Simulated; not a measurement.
# CuSe2 (Pnnm): convergence with smearing width

Aim: find how far smearing width must go before the results for CuSe2 settle, at r2SCAN. This setting moves, with any that are tied to it; all else stays.

All numbers are computed with an electronic-structure code; they aren't measurements. Logs are shortened: lines on timing, memory, paths and dates and some standing lists are left out, and cuts for length are marked.

## (1) The crystal as given

It takes space group Pnnm (No. 58, orthorhombic). The conventional cell has a = 5.025 Å, b = 6.194 Å, c = 3.745 Å, α = 90.00°, β = 90.00°, γ = 90.00°. Around Se (site symmetry m) lie 1 Se at 2.33 Å and 3 Cu at 2.56 Å. Cu (site symmetry 2/m) has 6 Se at 2.56 Å as nearest neighbours.

## (2) With smearing width 0.3 eV

input.yaml

```yaml
crystal:
  lattice:
    - [5.0252, 0.0, 0.0]
    - [0.0, 6.1941, 0.0]
    - [0.0, 0.0, 3.7447]
  atoms:
    - { symbol: Se, position: [0.6835, 0.1151, 0.5] }
    - { symbol: Se, position: [0.3165, 0.8849, 0.5] }
    - { symbol: Se, position: [0.1835, 0.3849, 0.0] }
    - { symbol: Se, position: [0.8165, 0.6151, 0.0] }
    - { symbol: Cu, position: [0.5, 0.5, 0.5] }
    - { symbol: Cu, position: [0.0, 0.0, 0.0] }
hamiltonian:
  xc: r2scan
  pseudopotentials: { kind: paw }
kpoints:
  mp_grid: { grid: [5, 4, 6] }
scf:
  occupations: { method: methfessel_paxton, width: 0.3 }
output:
  forces: true
  stress: true
  eigenvalues: true
```

Potentials or basis: built-in PAW.

The run is started by

```console
$ dft run input.yaml --threads 2 --pin off --max-ram 5632MiB --backend cpu --events-out ev --progress --plain --runs-dir out
```

Wall time 15 s (2 threads of Arm Neoverse V2, shared host); peak memory 0.76 GiB.

What came out:

- Free energy: -35175.7681 eV
- Pressure: 0.6 GPa
- Largest force: 0.092 eV/Å
- Band gap on the k mesh: none (metal or under the smearing width)

## (3) With smearing width 0.2 eV

Edit input.yaml of step 2 so:

```diff
@@ -18,3 +18,3 @@
 scf:
-  occupations: { method: methfessel_paxton, width: 0.3 }
+  occupations: { method: methfessel_paxton, width: 0.2 }
 output:
```

Potentials or basis: built-in PAW.

The run is started by

```console
$ dft run input.yaml --threads 2 --pin off --max-ram 5632MiB --backend cpu --events-out ev --progress --plain --runs-dir out
```

Wall time 15 s (2 threads of Arm Neoverse V2, shared host); peak memory 0.77 GiB.

What came out:

| Item | Value |
| --- | --- |
| Free energy | -35175.7663 eV |
| Pressure | 0.6 GPa |
| Largest force | 0.087 eV/Å |
| Band gap on the k mesh | none (metal or under the smearing width) |

## (4) With smearing width 0.15 eV

Edit input.yaml of step 3 so:

```diff
@@ -18,3 +18,3 @@
 scf:
-  occupations: { method: methfessel_paxton, width: 0.2 }
+  occupations: { method: methfessel_paxton, width: 0.15 }
 output:
```

The run is started by

```console
$ dft run input.yaml --threads 2 --pin off --max-ram 5632MiB --backend cpu --events-out ev --progress --plain --runs-dir out
```

Run time: 16 s. Hardware: 2 threads of Arm Neoverse V2, shared host; peak memory 0.76 GiB.

What came out:

| Quantity | Value |
| --- | --- |
| Free energy | -35175.7655 eV |
| Pressure | 0.6 GPa |
| Largest force | 0.087 eV/Å |
| Band gap on the k mesh | none (metal or under the smearing width) |

## (5) With smearing width 0.1 eV

Edit input.yaml of step 4 so:

```diff
@@ -18,3 +18,3 @@
 scf:
-  occupations: { method: methfessel_paxton, width: 0.15 }
+  occupations: { method: methfessel_paxton, width: 0.1 }
 output:
```

The run is started by

```console
$ dft run input.yaml --threads 2 --pin off --max-ram 5632MiB --backend cpu --events-out ev --progress --plain --runs-dir out
```

Run time: 15 s. Hardware: 2 threads of Arm Neoverse V2, shared host; peak memory 0.76 GiB.

Results:

```yaml
Free_energy: -35175.7646 eV
Pressure: 0.6 GPa
Largest_force: 0.086 eV/Å
Band_gap_on_the_k_mesh: none (metal or under the smearing width)
```

## (6) With smearing width 0.05 eV

Edit input.yaml of step 5 so:

```diff
@@ -18,3 +18,3 @@
 scf:
-  occupations: { method: methfessel_paxton, width: 0.1 }
+  occupations: { method: methfessel_paxton, width: 0.05 }
 output:
```

Potentials or basis: built-in PAW.

The run is started by

```console
$ dft run input.yaml --threads 2 --pin off --max-ram 5632MiB --backend cpu --events-out ev --progress --plain --runs-dir out
```

Run time: 17 s. Hardware: 2 threads of Arm Neoverse V2, shared host; peak memory 0.76 GiB.

The run converged. Its results:

- Free energy: -35175.7632 eV
- Pressure: 0.6 GPa
- Largest force: 0.085 eV/Å
- Band gap on the k mesh: none (metal or under the smearing width)

## (7) With smearing width 0.025 eV

Edit input.yaml of step 6 so:

```diff
@@ -18,3 +18,3 @@
 scf:
-  occupations: { method: methfessel_paxton, width: 0.05 }
+  occupations: { method: methfessel_paxton, width: 0.025 }
 output:
```

The run is started by

```console
$ dft run input.yaml --threads 2 --pin off --max-ram 5632MiB --backend cpu --events-out ev --progress --plain --runs-dir out
```

It took 16 s on 2 threads of Arm Neoverse V2, shared host; peak memory 0.76 GiB.

Results (log left out):

```
Free energy            : -35175.7622 eV
Pressure               : 0.6 GPa
Largest force          : 0.085 eV/Å
Band gap on the k mesh : none (metal or under the smearing width)
```

## (8) With smearing width 0.01 eV

Edit input.yaml of step 7 so:

```diff
@@ -18,3 +18,3 @@
 scf:
-  occupations: { method: methfessel_paxton, width: 0.025 }
+  occupations: { method: methfessel_paxton, width: 0.01 }
 output:
```

The run is started by

```console
$ dft run input.yaml --threads 2 --pin off --max-ram 5632MiB --backend cpu --events-out ev --progress --plain --runs-dir out
```

Wall time 19 s (2 threads of Arm Neoverse V2, shared host); peak memory 0.77 GiB.

It converged, with:

```yaml
Free_energy: -35175.7617 eV
Pressure: 0.6 GPa
Largest_force: 0.085 eV/Å
Band_gap_on_the_k_mesh: none (metal or under the smearing width)
```

## (9) With smearing width 0.005 eV

Edit input.yaml of step 8 so:

```diff
@@ -18,3 +18,3 @@
 scf:
-  occupations: { method: methfessel_paxton, width: 0.01 }
+  occupations: { method: methfessel_paxton, width: 0.005 }
 output:
```

Potentials or basis: built-in PAW.

The run is started by

```console
$ dft run input.yaml --threads 2 --pin off --max-ram 5632MiB --backend cpu --events-out ev --progress --plain --runs-dir out
```

The program printed:

```text
Warning: RAYON_NUM_THREADS=2 ignored (pool sized by the plan → 2); use --threads N
Engine: dft, aarch64-unknown-linux-gnu
Pseudopotentials: kind: paw
Pseudopotential: Se, paw, valence charge 16, recommended cutoff 500 eV (meta_gga), Se.paw
Pseudopotential: Cu, paw, valence charge 19, recommended cutoff 500 eV (meta_gga), Cu.paw
Functional definition: r2SCAN
  parameter k0 = 0.174
  parameter k1 = 0.065
  parameter a1 = 4.9479
  exchange = r2scan_x(k0 = k0, k1 = k1, a1 = a1)
  correlation = r2scan_c
Crystal: 6 atoms, lattice volume = 116.560 Å³
Basis set: ecut = 500 eV, 2985 PW (Γ), exchange–correlation on 160×192×120 points (64 copies of the dense FFT grid, shifted against one another)
Bands: 62, of which v1, the nominal top of the filled ones, is band 51 counted from 1 (50 counted from 0)
Symmetry: 8 space group operations
Space group: Pnnm (ITA 58), of the structure as read, at distance tolerance 4.9e-5 Å
k-points: 36 of 120
Non-local potential: Se, projectors of the file, l = 0: 2, l = 1: 2, l = 2: 3, l = 3: 1
Non-local potential: Cu, projectors of the file, l = 0: 3, l = 1: 2, l = 2: 3, l = 3: 1
PAW form: soft (Blöchl's): semilocal exchange-correlation on the pseudo side does not see the compensation charge
PAW frozen core: Se, regenerated for the run's functional (the file was generated under x = pbe(κ = 0.804, μ = 0.2195149727645171), c = pbe(β = 0.06672455060314922))
PAW frozen core: Cu, regenerated for the run's functional (the file was generated under x = pbe(κ = 0.804, μ = 0.2195149727645171), c = pbe(β = 0.06672455060314922))
PAW one-centre angular grid: Se, 590 points (default); XC on 160 Gauss nodes
PAW one-centre angular grid: Cu, 590 points (default); XC on 160 Gauss nodes
Initial density: superposition of atomic densities (neutral atoms: chi_scale 0, normalization atom), corrected by the library's trained network
Initial wavefunctions: pseudopotential atomic-orbital guess
Functional: x = r2scan, c = r2scan; τ floored in thin density (d = 2e-4 eV/Å³)
SCF iter   1: F=—  HF=-35175.781232 eV  |F-HF|=—  |Δ(HF+E_count)|=         —  Δρ=2.24e-2  dr2=3.45e-1  dr2_τ=9.32e-3  ethr=1.77e-3  ⟨swp⟩=6.1  Hψ=7890  notcnv=0
preconditioner: auto → LDOS  [insulator: Δε(μ)=0.025 eV  Ē_g=10.705 eV  σ=0.005 eV  W_gap=0.60  n_scr=38 (ndim 8)  ℏωp=23.3 eV  f_vac=0.034  D(μ)=20.81/eV (n_scr^D=368)  ε∞_Penn≈5.7  β→1.0]
SCF iter   2: F=—  HF=-35175.785514 eV  |F-HF|=—  |Δ(HF+E_count)|=   4.28e-3  S|Δr|=    0.00e0  Δρ=7.74e-3  dr2=1.09e-1  dr2_τ=1.77e-3  ethr=3.38e-4  ⟨swp⟩=3.0  Hψ=4601  notcnv=0  defer=224
SCF iter   3: F=—  HF=-35175.820269 eV  |F-HF|=—  |Δ(HF+E_count)|=   3.48e-2  S|Δr|=    0.00e0  Δρ=1.95e-2  dr2=3.16e-1  dr2_τ=1.66e-3  ethr=1.07e-4  ⟨swp⟩=2.4  Hψ=4034  notcnv=0  defer=116  recentre
automatic band count: iteration 3 solves 59 bands in place of 62: the levels show a gap, and the empty bands left out lie too high to hold charge; the band table lists the bands solved (type scf.n_extra_bands for more)
SCF iter   4: F=—  HF=-35175.799981 eV  |F-HF|=—  |Δ(HF+E_count)|=   2.03e-2  S|Δr|=    0.00e0  Δρ=1.61e-2  dr2=2.42e-1  dr2_τ=1.17e-3  ethr=1.07e-4  ⟨swp⟩=2.0  Hψ=2272  notcnv=0  defer=116
SCF iter   5: F=—  HF=-35175.791018 eV  |F-HF|=—  |Δ(HF+E_count)|=   8.96e-3  S|Δr|=    0.00e0  Δρ=1.39e-2  dr2=1.96e-1  dr2_τ=9.52e-4  ethr=1.07e-4  ⟨swp⟩=2.0  Hψ=2154  notcnv=0  defer=116
SCF iter   6: F=—  HF=-35175.764689 eV  |F-HF|=—  |Δ(HF+E_count)|=   2.63e-2  S|Δr|=    0.00e0  Δρ=4.16e-3  dr2=2.39e-2  dr2_τ=3.28e-4  ethr=1.07e-4  ⟨swp⟩=2.0  Hψ=2744  notcnv=0  defer=116
SCF iter   7: F=—  HF=-35175.762110 eV  |F-HF|=—  |Δ(HF+E_count)|=   2.58e-3  S|Δr|=    0.00e0  Δρ=3.79e-3  dr2=1.38e-2  dr2_τ=1.13e-4  ethr=2.34e-5  ⟨swp⟩=2.8  Hψ=3993  notcnv=0  defer=116
SCF iter   8: F=—  HF=-35175.761226 eV  |F-HF|=—  |Δ(HF+E_count)|=   8.84e-4  S|Δr|=    0.00e0  Δρ=1.14e-3  dr2=1.23e-3  dr2_τ=2.03e-5  ethr=1.35e-5  ⟨swp⟩=5.4  Hψ=4598  notcnv=0  defer=220
automatic band count: iteration 8 solves 62 bands in place of 59: the levels no longer show a gap clear of their residuals, so the SCF keeps every band
SCF iter   9: F=—  HF=-35175.761608 eV  |F-HF|=—  |Δ(HF+E_count)|=   3.82e-4  S|Δr|=    0.00e0  Δρ=3.91e-4  dr2=1.48e-4  dr2_τ=1.36e-6  ethr=1.21e-6  ⟨swp⟩=2.0  Hψ=3592  notcnv=0  defer=224
SCF iter  10: F=—  HF=-35175.761599 eV  |F-HF|=—  |Δ(HF+E_count)|=   9.53e-6  S|Δr|=    0.00e0  Δρ=1.06e-4  dr2=9.37e-6  dr2_τ=1.07e-7  ethr=1.45e-7  ⟨swp⟩=2.0  Hψ=2850  notcnv=0  defer=224
SCF iter  11: F=—  HF=-35175.761597 eV  |F-HF|=—  |Δ(HF+E_count)|=   1.79e-6  S|Δr|=    0.00e0  Δρ=2.44e-5  dr2=6.39e-7  dr2_τ=9.70e-9  ethr=9.19e-9  ⟨swp⟩=2.0  Hψ=3555  notcnv=0  defer=224
SCF iter  12: F=—  HF=-35175.761597 eV  |F-HF|=—  |Δ(HF+E_count)|=   9.17e-8  S|Δr|=    0.00e0  Δρ=1.85e-5  dr2=2.84e-7  dr2_τ=1.74e-9  ethr=6.27e-10  ⟨swp⟩=2.0  Hψ=3536  notcnv=0  defer=224
SCF iter  13: F=-35175.761597 eV  HF=-35175.761597 eV  |F-HF|=1.14e-8  |Δ(HF+E_count)|=   1.53e-8  S|Δr|=    0.00e0  Δρ=3.98e-6  dr2=1.30e-8  dr2_τ=1.03e-10  ethr=9.80e-11  ⟨swp⟩=7.0  Hψ=9802  notcnv=0
SCF 1 converged in 13 iterations: F = -35175.761597 eV  dr2 = 1.30e-8
SCF converged after 13 iterations
Stability not checked: this state was not tested for a lower state beside it, because cold or Methfessel-Paxton smearing, or corrected tetrahedra, fill the levels in a way that the test cannot read (fill_not_monotonic; see scf.lower_state_search)
Free energy (F): -35175.761597 eV
Harris-Foulkes:  -35175.761597 eV  (|F-HF|=1.14e-8)
Internal energy: -35175.761504 eV  (E = F + TS)
E sigma→0 (E₀):  -35175.761573 eV
Entropy (-TS):   -0.000093 eV (-0.016 meV/atom)
Fermi energy:    10.628410 eV
--- Per-component energies (eV) ---
  E_band       = -2447.682692
  E_kinetic    = 1070.806928
  E_local      = -19059.397392  (includes V_loc(G=0)·N_el)
  E_nonlocal   = -1573.951291
  E_hartree    = 8961.058580
  E_xc         = -557.605826
  E_vxc        = -667.037255  (∫ρ·V_xc dr)
  E_paw        = -11068.904819  (= ΣΔE_a)
  E_vpaw       = -177.965385  (= ΣTr[D̂ρ^β])
  E_aug_tail   = -0.000543  (compensation charges beyond the density's cutoff)
  E_vtau       = 37.758991  (kinetic-family band-sum trace: ∫τ·v_τ [+ j·A + Jᵃ·Aᵃ] dr)
  E_ewald      = -12940.105843
  E_core_change = -7.661297  (= ΣΔE_core)
  E_smearing   = -0.000093  (= −TS)
  E_closure    = -0.000000  (closes the sum)
  Σ components = -35175.761597   (vs F -35175.761597, Δ=0.00e0)
--- Forces (eV/Å), atoms counted from 1 ---
  atom   1  Se     0.08334184    -0.00476058     0.00000000
  atom   2  Se    -0.08334184     0.00476058     0.00000000
  atom   3  Se     0.08334184     0.00476058     0.00000000
  atom   4  Se    -0.08334184    -0.00476058     0.00000000
  atom   5  Cu     0.00000000     0.00000000     0.00000000
  atom   6  Cu     0.00000000    -0.00000000     0.00000000
  max |Σ_I F_I| component: 2.78e-17 eV/Å
--- Stress (GPa, compression-positive) ---
        0.174871       0.000000       0.000000
        0.000000       0.575214       0.000000
        0.000000       0.000000       0.927034
  P = ⅓ Tr σ = 0.5590 GPa (5.590 kbar)
--- Band table (eV; the first three rows and the last of 36) ---
  k-point 0: bands = ["-105.6809", "-105.6809", "-61.5395", "-61.5394", "-61.5355", "-61.5355", "-61.4806", "-61.4806", "-38.6863", "-38.6857", "-38.6017", "-38.6009", "-38.5850", "-38.5841", "-38.5822", "-38.5812", "-38.5697", "-38.5694", "-38.5502", "-38.5498", "-38.4263", "-38.4257", "-38.4257", "-38.4250", "-38.4235", "-38.4226", "-38.4216", "-38.4212", "-5.7253", "-4.4538", "-2.0135", "-1.6232", "4.0654", "5.0883", "5.3630", "5.8895", "6.6256", "7.0478", "7.0574", "7.0995", "7.2301", "7.8178", "7.8719", "7.9268", "7.9501", "7.9714", "8.0675", "8.8475", "9.0109", "11.4763", "11.5122", "11.8003", "12.6461", "13.6290", "14.7691", "15.0415", "15.9343", "17.4328", "17.5612", "18.5761", "18.8491", "19.8675"]
  k-point 1: bands = ["-105.6809", "-105.6809", "-61.5395", "-61.5395", "-61.5355", "-61.5355", "-61.4806", "-61.4806", "-38.6862", "-38.6857", "-38.6017", "-38.6009", "-38.5849", "-38.5842", "-38.5822", "-38.5813", "-38.5696", "-38.5695", "-38.5502", "-38.5499", "-38.4263", "-38.4258", "-38.4255", "-38.4249", "-38.4235", "-38.4228", "-38.4214", "-38.4211", "-5.5749", "-4.4396", "-1.9190", "-1.5738", "4.2936", "5.0611", "5.2405", "5.7773", "6.3389", "6.6607", "6.9872", "7.1215", "7.3989", "7.4531", "7.9001", "7.9195", "7.9372", "7.9541", "8.2254", "8.5738", "9.1835", "10.7854", "10.8170", "11.2447", "12.6306", "13.4923", "14.8784", "15.9569", "16.3511", "17.7384", "17.7986", "18.7472", "19.0478", "19.6332"]
  k-point 2: bands = ["-105.6809", "-105.6809", "-61.5397", "-61.5397", "-61.5355", "-61.5355", "-61.4806", "-61.4806", "-38.6860", "-38.6857", "-38.6015", "-38.6011", "-38.5847", "-38.5843", "-38.5821", "-38.5816", "-38.5696", "-38.5695", "-38.5501", "-38.5500", "-38.4263", "-38.4260", "-38.4250", "-38.4247", "-38.4235", "-38.4230", "-38.4210", "-38.4209", "-5.1860", "-4.4857", "-1.6988", "-1.4901", "4.4895", "4.7356", "4.9757", "5.7027", "6.3073", "6.4683", "6.5059", "6.7418", "7.1282", "7.8040", "7.9185", "7.9373", "8.1207", "8.1807", "8.2369", "8.2987", "9.3263", "9.4309", "10.0952", "10.4657", "12.2653", "12.9886", "14.2857", "15.5434", "17.3550", "18.0358", "18.8805", "19.5718", "19.8073", "19.9127"]
  k-point 35: bands = ["-105.6809", "-105.6809", "-61.5398", "-61.5398", "-61.5355", "-61.5355", "-61.4805", "-61.4805", "-38.6859", "-38.6859", "-38.6017", "-38.6017", "-38.5845", "-38.5845", "-38.5818", "-38.5818", "-38.5690", "-38.5690", "-38.5502", "-38.5502", "-38.4264", "-38.4264", "-38.4243", "-38.4243", "-38.4230", "-38.4230", "-38.4212", "-38.4212", "-4.5366", "-4.5366", "-1.9157", "-1.9157", "4.2179", "4.2179", "4.8955", "4.8955", "6.6019", "6.6019", "6.9648", "6.9648", "7.5955", "7.5955", "7.8827", "7.8827", "8.0780", "8.0780", "8.1290", "8.1290", "9.8706", "9.8706", "10.6295", "10.6295", "12.2403", "12.2403", "15.3769", "15.3769", "16.3298", "16.3298", "18.4707", "18.4707", "19.2470", "19.2470"]
```

It took 22 s on 2 threads of Arm Neoverse V2, shared host; peak memory 0.77 GiB.

What came out:

| Quantity | Value |
| --- | --- |
| Free energy | -35175.7616 eV |
| Pressure | 0.6 GPa |
| Largest force | 0.083 eV/Å |
| Band gap on the k mesh | none (metal or under the smearing width) |

## (10) Summary

```csv
smearing width,"energy less the tightest run, at zero smearing (meV/atom)",largest force (eV/Å),SCF cycles,CPU time (s),peak memory (GiB)
0.3 eV,-0.78,0.092,8,30,0.76
0.2 eV,-0.66,0.087,8,30,0.77
0.15 eV,-0.54,0.087,8,31,0.76
0.1 eV,-0.43,0.086,8,30,0.76
0.05 eV,-0.18,0.085,9,33,0.76
0.025 eV,-0.06,0.085,10,32,0.76
0.01 eV,-0.01,0.085,11,37,0.77
0.005 eV,0.00,0.083,13,43,0.77
```

Against the tightest run, the energy stays within 1 meV/atom from 0.3 eV on; the largest force stays within 0.005 eV/Å from 0.2 eV on. Narrower smearing needs a denser k mesh, so at a fixed mesh the narrowest width isn't the most accurate. The tightest run that finished is the yardstick and may itself not be fully converged.

Caveats: the run has no spin polarisation; the PAW data sets come from PBE, with cores solved anew for the run's functional, which leaves a small shift of forces and pressure.
